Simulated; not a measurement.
**TiRh: how the settings move a single-point run**

Question: which choices in the input matter for TiRh?

Program: an electronic-structure code. Level of theory: reference: DFT, r2SCAN, all-electron LAPW, scalar-relativistic. These are calculated values, not measurements.

1 further run of the same task is left out (it didn't finish).

**1. The system as given**

The structure is tetragonal, space group P4/mmm (No. 123). The conventional cell has a = 2.988 Å, b = 2.988 Å, c = 3.350 Å, α = 90.00°, β = 90.00°, γ = 90.00°. Around Ti (site symmetry 4/mmm) lie 8 Rh at 2.70 Å and 4 Ti at 2.99 Å. Around Rh (site symmetry 4/mmm) lie 8 Ti at 2.70 Å and 4 Rh at 2.99 Å.

Coordinates:

```
CELL_PARAMETERS angstrom
2.98800 0.00000 0.00000
0.00000 2.98800 0.00000
0.00000 0.00000 3.35000
ATOMIC_POSITIONS crystal
Ti 0.50000 0.50000 0.50000
Rh 0.00000 0.00000 0.00000
```

**2. Reference**

File input.yaml:

```yaml
crystal:
  lattice:
    - [2.988, 0.0, 0.0]
    - [0.0, 2.988, 0.0]
    - [0.0, 0.0, 3.35]
  atoms:
    - { symbol: Ti, position: [0.5, 0.5, 0.5] }
    - { symbol: Rh, position: [0.0, 0.0, 0.0] }
kpoints:
  mp_grid: { grid: [10, 10, 9] }
scf:
  occupations: { method: fermi_dirac, width: 0.05 }
hamiltonian:
  xc: r2scan
  pseudopotentials: { kind: all_electron, lapw: { basis_error: 0.001 } }
output:
  forces: true
  stress: true
  eigenvalues: true
  populations: true
```

Command:

```sh
$ dft run input.yaml --threads 1 --pin off --max-ram 2048MiB --backend cpu --events-out ev --progress --plain --runs-dir out
```

**3. Variant: occupations.method gaussian, occupations.width 0.01**

input.yaml, as its differences from that of step 2:

```diff
@@ -11,3 +11,3 @@
 scf:
-  occupations: { method: fermi_dirac, width: 0.05 }
+  occupations: { method: gaussian, width: 0.01 }
 hamiltonian:
```

**Question.** What will these runs give? Wanted: for each run, ending; energy change; pressure; gap; force.

The runs gave:

```tsv
run	ending	energy change	pressure (GPa)	gap (eV)	force (eV/Å)	cycles	time
reference	converged	0	-3.1	0.00	0.00	11	10 s
1: occupations.method gaussian, occupations.width 0.01	converged	+0.7 meV/atom (σ→0)	-3.2	0.00	0.00	11	9.4 s
```

Residual by cycle in the longest SCF loop of each run; runs are numbered as in the table. The quantity is the density residual dr2, in eV.

```tsv
cycle	reference	run 1
1	0.339	0.349
2	2.05	3.51
3	0.0668	0.443
4	0.0309	0.0327
5	0.00252	0.0367
6	5.9e-4	0.00218
7	6.4e-4	8.7e-5
8	1.2e-4	3.1e-5
9	4.4e-6	9.9e-7
10	3.7e-7	1.3e-7
11	3.7e-9	4.1e-9
```

What this shows: Changing the smearing moves the energy by +0.7 meV/atom (σ→0 values).

Of two timed runs behind this (inputs of 2 atoms), the shorter needed 9.4 s of wall time and the longer 10 s, on one thread of AMD EPYC 9R45 (Zen 5). The hosts were shared, and the program was a development build.
